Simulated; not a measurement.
# Ga2Pt: computed DOS

```yaml
crystal:
  lattice:
    - [0.00000, 2.95550, 2.95550]
    - [2.95550, 0.00000, 2.95550]
    - [2.95550, 2.95550, 0.00000]
  atoms:
    - { symbol: Ga, position: [0.25000, 0.25000, 0.25000] }
    - { symbol: Ga, position: [0.75000, 0.75000, 0.75000] }
    - { symbol: Pt, position: [0.00000, 0.00000, 0.00000] }
```

The conventional cell has a = 5.911 Å, b = 5.911 Å, c = 5.911 Å, α = 90.00°, β = 90.00°, γ = 90.00°. Around Ga (atom 1) lie 4 Pt at 2.56 Å. Around Pt (atom 3) lie 8 Ga at 2.56 Å.

The cell is COD entry 9009033, as deposited and not checked against the literature; nothing was relaxed.

Spin–orbit coupling is left out, though it moves levels of the heavy atoms by tenths of an eV or more.

The calculation used DFT, PBEsol, all-electron LAPW, scalar-relativistic.

The runs use a Γ-centred 12×12×12 k mesh, Fermi–Dirac smearing of 0.05 eV, basis error target 1 meV/atom, no spin polarisation.

States per eV and cell, averaged over 0.6 eV, from -9.4 to 5.4 eV, with energies (bin centres) from the Fermi level; empty bins are left out. The partial columns, the largest 4 alone, are projections on Löwdin-orthogonalised atomic shells (those that the program's projection atoms carry: the occupied ones and, for some elements, an empty d or f shell; other empty shells have no column), summed over atoms of an element. Weights on diffuse s and p shells depend on that basis and aren't pure angular character.

| E (eV) | total | Pt 5d | Ga 4p | Ga 4s | Pt 6s |
| --- | --- | --- | --- | --- | --- |
| -9.2 | 0.54 | 0.02 | 0.18 | 0.22 | 0.10 |
| -8.6 | 0.76 | 0.07 | 0.24 | 0.31 | 0.11 |
| -8.0 | 0.66 | 0.08 | 0.19 | 0.29 | 0.08 |
| -7.4 | 0.57 | 0.09 | 0.12 | 0.31 | 0.04 |
| -6.8 | 2.33 | 0.76 | 0.45 | 1.09 | 0.00 |
| -6.2 | 0.85 | 0.43 | 0.17 | 0.24 | 0.01 |
| -5.6 | 0.64 | 0.29 | 0.22 | 0.08 | 0.04 |
| -5.0 | 2.74 | 1.83 | 0.78 | 0.07 | 0.03 |
| -4.4 | 3.11 | 2.28 | 0.68 | 0.04 | 0.07 |
| -3.8 | 3.52 | 2.76 | 0.54 | 0.08 | 0.10 |
| -3.2 | 4.81 | 4.23 | 0.32 | 0.06 | 0.14 |
| -2.6 | 1.13 | 0.65 | 0.27 | 0.10 | 0.08 |
| -2.0 | 1.03 | 0.43 | 0.40 | 0.12 | 0.06 |
| -1.4 | 1.01 | 0.33 | 0.48 | 0.13 | 0.04 |
| -0.8 | 1.24 | 0.36 | 0.68 | 0.13 | 0.03 |
| -0.2 | 1.19 | 0.28 | 0.69 | 0.15 | 0.02 |
| 0.4 | 1.15 | 0.20 | 0.65 | 0.23 | 0.01 |
| 1.0 | 0.85 | 0.10 | 0.59 | 0.09 | 0.01 |
| 1.6 | 0.57 | 0.07 | 0.35 | 0.10 | 0.01 |
| 2.2 | 0.73 | 0.13 | 0.30 | 0.24 | 0.01 |
| 2.8 | 1.54 | 0.19 | 0.68 | 0.56 | 0.02 |
| 3.4 | 1.19 | 0.14 | 0.56 | 0.40 | 0.01 |
| 4.0 | 0.41 | 0.04 | 0.20 | 0.12 | 0.01 |
| 4.6 | 1.13 | 0.09 | 0.47 | 0.27 | 0.16 |
| 5.2 | 1.64 | 0.11 | 0.83 | 0.26 | 0.19 |

Task: Where is the centre of the filled Pt 5d states between -14 eV and the top of the filled states?

Result: -3.90 eV from the Fermi level.

Cost: the run behind this (3 atoms in its input) took 2.4 min of wall time on one thread of Arm Neoverse V1, with a peak memory of 0.68 GiB. Command: `dft run input.yaml --threads 1 --pin off --max-ram 4096MiB --backend cpu --events-out ev --progress --plain --runs-dir out`. The host was shared with other jobs. The program was a development build.
